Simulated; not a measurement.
# NbAl3 (I4/mmm): further runs

The runs below take NbAl3 through relaxation of cell and atoms, with revPBE+D4, BLYP+D3(BJ).

Program: an electronic-structure code. These are calculated values, not measurements. Logs are shortened: lines on timing, memory, paths and dates and some standing lists are left out, and cuts for length are marked.

## 1. The crystal as given

Symmetry: I4/mmm, No. 139, tetragonal system. The conventional cell has a = 3.834 Å, b = 3.834 Å, c = 8.585 Å, α = 90.00°, β = 90.00°, γ = 90.00°. Nb (site symmetry 4/mmm) is surrounded by 12 Al at 2.71 to 2.88 Å. Al (site symmetry -4m2) is surrounded by 8 Al at 2.71 to 2.88 Å and 4 Nb at 2.88 Å. Around Al (site symmetry 4/mmm) lie 4 Nb at 2.71 Å and 8 Al at 2.88 Å.

The cell comes from a database or a generator and needn't be the stable form of this composition.

## 2. Relaxation of cell and atoms, revPBE+D4

Contents of input.yaml:

```yaml
crystal:
  lattice:
    - [-1.9169829227, 1.9169829227, 4.2924503537]
    - [1.9169829227, -1.9169829227, 4.2924503537]
    - [1.9169829227, 1.9169829227, -4.2924503537]
  atoms:
    - { symbol: Nb, position: [0.0, 0.0, 0.0] }
    - { symbol: Al, position: [0.25, 0.75, 0.5] }
    - { symbol: Al, position: [0.75, 0.25, 0.5] }
    - { symbol: Al, position: [0.5, 0.5, 0.0] }
hamiltonian:
  xc: revpbe
  pseudopotentials: { kind: paw }
  dispersion: d4
kpoints:
  mp_grid: { grid: [10, 10, 10] }
scf:
  occupations: { method: fermi_dirac, width: 0.05 }
output:
  forces: true
  stress: true
  eigenvalues: true
relax:
  f_tol: 0.01
  max_steps: 40
  cell: { stress_tol: 0.05 }
```

Potentials or basis: built-in PAW.

The run is started by

```console
$ dft run input.yaml --threads 2 --pin off --max-ram 5632MiB --backend cpu --events-out ev --progress --plain --runs-dir out
```

Output:

```text
Warning: RAYON_NUM_THREADS=2 ignored (pool sized by the plan → 2); use --threads N
Engine: dft, x86_64-unknown-linux-gnu
Pseudopotentials: kind: paw
Pseudopotential: Nb, paw, valence charge 13, recommended cutoff 420 eV (normal), Nb.paw
Pseudopotential: Al, paw, valence charge 3, recommended cutoff 420 eV (normal), Al.paw
Functional definition: revPBE
  parameter kappa = 1.245
  parameter beta = 0.06672455060314922
  exchange = pbe_x(kappa = kappa, mu = beta*pi^2/3)
  correlation = pbe_c(beta = beta)
Crystal: 4 atoms, lattice volume = 63.096 Å³
Basis set: ecut = 420 eV, 1219 PW (Γ), exchange–correlation on 72×72×72 points (8 copies of the dense FFT grid, shifted against one another)
Bands: 15, of which v1, the nominal top of the filled ones, is band 11 counted from 1 (10 counted from 0)
Symmetry: 16 space group operations
Space group: I4/mmm (ITA 139), of the structure as read, at distance tolerance 4.0e-5 Å
k-points: 102 of 1000
Non-local potential: Nb, projectors of the file, l = 0: 3, l = 1: 2, l = 2: 2, l = 3: 1
Non-local potential: Al, projectors of the file, l = 0: 2, l = 1: 2, l = 2: 1
PAW form: soft (Blöchl's): semilocal exchange-correlation on the pseudo side does not see the compensation charge
PAW frozen core: Nb, regenerated for the run's functional, and the local potential with it (the file was generated under x = pbe(κ = 0.804, μ = 0.2195149727645171), c = pbe(β = 0.06672455060314922))
PAW frozen core: Al, regenerated for the run's functional, and the local potential with it (the file was generated under x = pbe(κ = 0.804, μ = 0.2195149727645171), c = pbe(β = 0.06672455060314922))
PAW one-centre angular grid: Nb, 590 points (default); XC on 64 Gauss nodes
PAW one-centre angular grid: Al, 110 points (default); XC on 64 Gauss nodes
Initial density: superposition of atomic densities (neutral atoms: chi_scale 0, normalization atom), corrected by the library's trained network
Initial wavefunctions: pseudopotential atomic-orbital guess
Functional: x = revpbe(κ = 1.245, μ = 0.2195149727645171), c = pbe(β = 0.06672455060314922)
SCF iter   1: F=—  HF=-6180.050101 eV  |F-HF|=—  |Δ(HF+E_count)|=         —  Δρ=3.75e-3  dr2=1.86e-2  ethr=1.77e-3  ⟨swp⟩=5.8  Hψ=9242  notcnv=0
preconditioner: auto → Kerker (q_TF=auto, 2.289 Å⁻¹)  [metal: Δε(μ)=0.061 eV  Ē_g=5.905 eV  σ=0.050 eV  W_gap=0.29  n_scr=10 (ndim 8)  ℏωp=17.5 eV  f_vac=0.000  D(μ)=0.46/eV (n_scr^D=0)]
SCF iter   2: F=—  HF=-6180.047240 eV  |F-HF|=—  |Δ(HF+E_count)|=   2.86e-3  Δρ=1.54e-3  dr2=1.91e-3  ethr=8.43e-5  ⟨swp⟩=1.1  Hψ=2365  notcnv=0
SCF iter   3: F=—  HF=-6180.047034 eV  |F-HF|=—  |Δ(HF+E_count)|=   2.05e-4  Δρ=7.12e-4  dr2=4.84e-4  ethr=8.66e-6  ⟨swp⟩=1.1  Hψ=1572  notcnv=0
SCF iter   4: F=—  HF=-6180.046917 eV  |F-HF|=—  |Δ(HF+E_count)|=   1.17e-4  Δρ=1.01e-4  dr2=7.95e-6  ethr=2.20e-6  ⟨swp⟩=2.3  Hψ=2291  notcnv=0
SCF iter   5: F=—  HF=-6180.046931 eV  |F-HF|=—  |Δ(HF+E_count)|=   1.33e-5  Δρ=1.48e-5  dr2=7.64e-8  ethr=3.61e-8  ⟨swp⟩=2.0  Hψ=2182  notcnv=0
SCF iter   6: F=-6180.046931 eV  HF=-6180.046931 eV  |F-HF|=2.37e-9  |Δ(HF+E_count)|=   2.67e-8  Δρ=2.72e-6  dr2=4.89e-9  ethr=3.47e-10  ⟨swp⟩=2.1  Hψ=5662  notcnv=0
SCF 1 converged in 6 iterations: F = -6180.046931 eV  dr2 = 4.89e-9
[... 39 lines left out ...]
SCF iter   4: F=—  HF=-6180.054133 eV  |F-HF|=—  |Δ(HF+E_count)|=  9.13e-10  Δρ=2.62e-7  dr2=4.73e-11  ethr=2.39e-12  ⟨swp⟩=2.0  Hψ=2263  notcnv=0
SCF iter   5: F=-6180.054133 eV  HF=-6180.054133 eV  |F-HF|=0.00e0  |Δ(HF+E_count)|=  5.46e-12  Δρ=5.17e-8  dr2=2.15e-12  ethr=1.00e-12  ⟨swp⟩=4.0  Hψ=4771  notcnv=0
SCF 5 converged in 5 iterations: F = -6180.054133 eV  dr2 = 2.15e-12
relax step   5: F+E_penalty+E_count = -6180.05413311 eV  Δ(F+E_penalty+E_count) = +3.666e-4 eV  max|allowed force component| = 6.939e-18 eV/Å  Δτ_max = 0.0000 Å  P = -0.013 GPa  Ω = 62.057 Å³  stress off target by 1.51e-2 GPa  SCF on the basis re-selected at this cell (its energy is not comparable with the rows above)  (5 SCF iters)
basis re-selected at this cell: Δ(F+E_penalty+E_count) = +3.666e-4 eV, ΔP = -0.009 GPa vs the last step (what re-selecting the basis moved, of the pressure what is left beyond the Pulay correction that the steps carried, after the strain that the cell walked since its last selection, with what the two solves' SCF thresholds leave and, on support functions, any second-order correction that the steps lacked; it is no measure of the basis error at this ecutwfc). This SCF's stress stands 1.51e-2 GPa from its target on what of the cell is left free (relax.cell.stress_tol is 5.00e-2 GPa) and its largest allowed force component is 6.94e-18 eV/Å (relax.f_tol is 1.00e-2 eV/Å): within both
SCF converged after 5 iterations
Free energy (F): -6180.054133 eV
Harris-Foulkes:  -6180.054133 eV  (|F-HF|=0.00e0)
Internal energy: -6180.050076 eV  (E = F + TS)
E sigma→0 (E₀):  -6180.052105 eV
Entropy (-TS):   -0.004057 eV (-1.014 meV/atom)
Fermi energy:    11.679258 eV
--- Per-component energies (eV) ---
  E_band       = -88.661223
  E_kinetic    = 468.244978
  E_local      = -1103.825711  (includes V_loc(G=0)·N_el)
  E_nonlocal   = 150.565234
  E_hartree    = 408.654520
  E_xc         = -297.564177
  E_vxc        = -302.834169  (∫ρ·V_xc dr)
  E_paw        = -4487.060374  (= ΣΔE_a)
  E_vpaw       = -118.120639  (= ΣTr[D̂ρ^β])
  E_aug_tail   = 0.000002  (compensation charges beyond the density's cutoff)
  E_ewald      = -1316.589679
  E_disp       = -2.369893  (pairwise vdW)
  E_core_change = -0.104975  (= ΣΔE_core)
  E_smearing   = -0.004057  (= −TS)
  E_closure    = 0.000000  (closes the sum)
  Σ components = -6180.054133   (vs F -6180.054133, Δ=0.00e0)
--- Forces (eV/Å), atoms counted from 1 ---
  atom   1  Nb     0.00000000    -0.00000000    -0.00000000
  atom   2  Al    -0.00000000    -0.00000000    -0.00000000
  atom   3  Al     0.00000000     0.00000000     0.00000000
  atom   4  Al    -0.00000000     0.00000000     0.00000000
  max |Σ_I F_I| component: 1.73e-18 eV/Å
--- Stress (GPa, compression-positive) ---
       -0.015062       0.000000      -0.000000
        0.000000      -0.015062       0.000000
        0.000000       0.000000      -0.007616
  P = ⅓ Tr σ = -0.0126 GPa (-0.126 kbar)
--- Band table (eV; the first three rows and the last of 102) ---
  k-point 0: bands = ["-42.7944", "-18.9873", "-18.9873", "-18.8364", "1.1737", "7.8652", "8.8341", "8.9545", "9.5535", "9.5535", "11.7323", "13.3341", "13.3341", "13.7121", "13.9171"]
  k-point 1: bands = ["-42.7938", "-18.9944", "-18.9932", "-18.8354", "1.3967", "8.0646", "8.3727", "8.9141", "9.0092", "10.0789", "10.8547", "13.5426", "13.5489", "13.6035", "14.4373"]
  k-point 2: bands = ["-42.7922", "-19.0121", "-19.0087", "-18.8327", "2.0454", "7.8934", "8.0396", "8.5429", "8.8594", "9.4630", "10.4680", "13.3547", "13.8510", "13.9192", "15.3860"]
  k-point 101: bands = ["-42.7942", "-18.9880", "-18.9880", "-18.8459", "2.9984", "3.6159", "8.4343", "10.5767", "10.5767", "10.6669", "11.5721", "11.5721", "11.9010", "14.7574", "17.1287"]
--- Relaxed structure (4 steps of the walk, 4 accepted, 1 SCFs on fresh bases) ---
  F+E_penalty+E_count = -6180.05413311 eV   max|allowed force component| = 6.939e-18 eV/Å   (the final SCF, on the basis selected at the relaxed cell)
  cell:  # Å, volume = 62.0569 Å³
    - [-1.906977508319767, 1.906977508319767, 4.2661774217962884]
    - [1.906977508319767, -1.906977508319767, 4.2661774217962884]
    - [1.906977508319767, 1.906977508319767, -4.2661774217962884]
  atoms:
    - { symbol: Nb, position: [1.4317187517650423e-34, -3.6765597515981146e-35, 9.090080068134553e-35] }
    - { symbol: Al, position: [0.25000000000000006, 0.75, 0.5] }
    - { symbol: Al, position: [0.75, 0.25000000000000006, 0.5] }
    - { symbol: Al, position: [0.5000000000000001, 0.5000000000000001, 2.2673466542516296e-34] }
```

Run time: 21 s. Hardware: 2 threads of Intel Xeon at 2.70GHz, shared host; peak memory 0.45 GiB.

Results:

```
Free energy                            : -6180.0541 eV
Relaxed volume                         : 15.51 Å³/atom
Relaxed cell                           : a = 5.047 Å, b = 5.047 Å, c = 5.047 Å, α = 135.60°, β = 135.60°, γ = 64.60°
Space group after relaxing (to 0.05 Å) : I4/mmm (No. 139)
Energy gained by relaxing              : 1.8 meV/atom
Ionic steps                            : 5
Pressure after relaxing                : 0.0 GPa
Band gap on the k mesh                 : none (metal or under the smearing width)
```

The path:
| step | energy change (eV) | largest force (eV/Å) | volume (Å³) |
| --- | --- | --- | --- |
| 1 | 0.0000 | 0.0000 | 63.10 |
| 2 | -0.0032 | 0.0000 | 61.29 |
| 3 | -0.0076 | 0.0000 | 62.07 |
| 4 | -0.0076 | 0.0000 | 62.06 |
| 5 | -0.0072 | 0.0000 | 62.06 |

Final structure:
```xyz
4
Lattice="-1.9070 1.9070 4.2662 1.9070 -1.9070 4.2662 1.9070 1.9070 -4.2662" Properties=species:S:1:pos:R:3 pbc="T T T"
Nb    0.0000    0.0000    0.0000
Al    1.9070    0.0000    2.1331
Al    0.0000    1.9070    2.1331
Al    0.0000    0.0000    4.2662
```

Caveat: the plane-wave basis is chosen anew once the cell has moved, so the energies of steps on either side of that aren't comparable; pairwise dispersion overbinds metals, which lowers pressure and volume; the PAW data sets come from PBE, with cores solved anew for the run's functional, which leaves a small shift of forces and pressure.

## 3. Relaxation of cell and atoms, BLYP+D3(BJ)

input.yaml: that of step 2 with these lines changed.

```diff
@@ -11,5 +11,5 @@
 hamiltonian:
-  xc: revpbe
+  xc: blyp
   pseudopotentials: { kind: paw }
-  dispersion: d4
+  dispersion: d3bj
 kpoints:
```

Potentials or basis: built-in PAW.

The run is started by

```console
$ dft run input.yaml --threads 2 --pin off --max-ram 5632MiB --backend cpu --events-out ev --progress --plain --runs-dir out
```

Wall time 25 s (2 threads of Intel Xeon at 2.70GHz, shared host); peak memory 0.46 GiB.

Results (log left out):

```
Free energy                            : -6192.5279 eV
Relaxed volume                         : 15.08 Å³/atom
Relaxed cell                           : a = 5.003 Å, b = 5.003 Å, c = 5.003 Å, α = 135.66°, β = 135.66°, γ = 64.50°
Space group after relaxing (to 0.05 Å) : I4/mmm (No. 139)
Energy gained by relaxing              : 12.6 meV/atom
Ionic steps                            : 7
Pressure after relaxing                : 0.0 GPa
Band gap on the k mesh                 : none (metal or under the smearing width)
```

Step by step:
```tsv
step	energy change (eV)	largest force (eV/Å)	volume (Å³)
1	0.0000	0.0000	63.10
2	-0.0285	0.0000	58.60
3	-0.0513	0.0000	60.45
4	-0.0515	0.0000	60.34
5	-0.0505	0.0000	60.34
6	-0.0505	0.0000	60.32
7	-0.0505	0.0000	60.32
```

Final structure:
```
Nb Al
1.0
    -1.88779    1.88779    4.23125
     1.88779   -1.88779    4.23125
     1.88779    1.88779   -4.23125
Nb Al
1 3
Direct
  0.00000 0.00000 0.00000
  0.25000 0.75000 0.50000
  0.75000 0.25000 0.50000
  0.50000 0.50000 0.00000
```

Levels at points of the mesh, in eV from the Fermi level:
```
              k point  band 7  band 8  band 9  band 10  band 11  band 12  band 13  band 14  band 15
   (0.00, 0.00, 0.00)   -2.79   -2.71   -2.16    -2.16     0.02     1.75     1.75     2.03     2.48
  (0.00, 0.00, -0.50)   -5.19   -3.99   -2.87    -2.56    -2.12     1.73     1.88     2.81     3.09
  (0.00, -0.50, 0.00)   -4.42   -3.01   -2.21    -1.28    -0.36     1.68     1.89     3.00     3.06
(-0.50, -0.50, -0.50)   -3.25   -1.06   -1.06    -0.98    -0.12    -0.12     0.20     3.31     5.55
```

Caveat: the plane-wave basis is chosen anew once the cell has moved, so the energies of steps on either side of that aren't comparable; pairwise dispersion overbinds metals, which lowers pressure and volume; the PAW data sets come from PBE, with cores solved anew for the run's functional, which leaves a small shift of forces and pressure.
